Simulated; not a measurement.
**Which way does MgO + SrTe ⇌ MgTe + SrO run?**

Plane-wave DFT with scalar-relativistic PAW potentials, cutoff 500 eV, Γ-centred meshes chosen by cell and gap, Gaussian smearing with energies taken to zero width. Every cell was relaxed (cell and atoms) in a run of its own, within the symmetry of its start. Functional: r2SCAN.

Total energies hold large constants for each element; a whole number of eV per atom of each element is taken off below, which cancels in a balanced reaction.

```tsv
compound	lowest structure computed	structures tried	V (Å³/atom)	gap on mesh (eV)	E (eV per formula unit, common shift removed)
MgO	Fm-3m	4	9.29	5.68	-6.3350
SrTe	Fm-3m	1	37.63	2.17	-4.0263
MgTe	P6_3mc	2	33.81	3.16	-2.3516
SrO	Fm-3m	2	17.18	3.80	-6.0553
```

Work out the reaction energy at 0 K.

ΔE = E(MgTe) + E(SrO) − E(MgO) − E(SrTe) = 1.954 eV, or 189 kJ per mole of reaction (489 meV/atom). The left side is lower: Mg takes O and Sr takes Te. Pauling's electronegativities (Sr 0.95, Mg 1.31; O 3.44, Te 2.1) would pair Sr with O, the most ionic bond; the result goes the other way, so matching of sizes, lattice energies or covalent bonding outweigh it. The smaller cation ends with the smaller anion, the pairing that gives the greater sum of ionic lattice energies, which go as 1/(r₊ + r₋). All four are computed as solids; where they are solids at ordinary conditions entropy changes little. A lower structure that wasn't tried would shift the value, and mixed crystals may lie lower than either side.

Spin-orbit coupling is left out, which matters for the bands of heavy elements.

Cost: 4 timed runs behind this (r2SCAN cell relaxation; inputs of 2 to 4 atoms) needed 3 to 41 s of wall time each, on 1 to 8 threads of various Arm Neoverse and Intel Xeon processors. Launch command of the longest: `dft run input.yaml --threads 1 --pin off --max-ram 2560MiB --backend cpu --events-out ev --progress --plain --runs-dir out`. The hosts were shared, and the program was a development build.
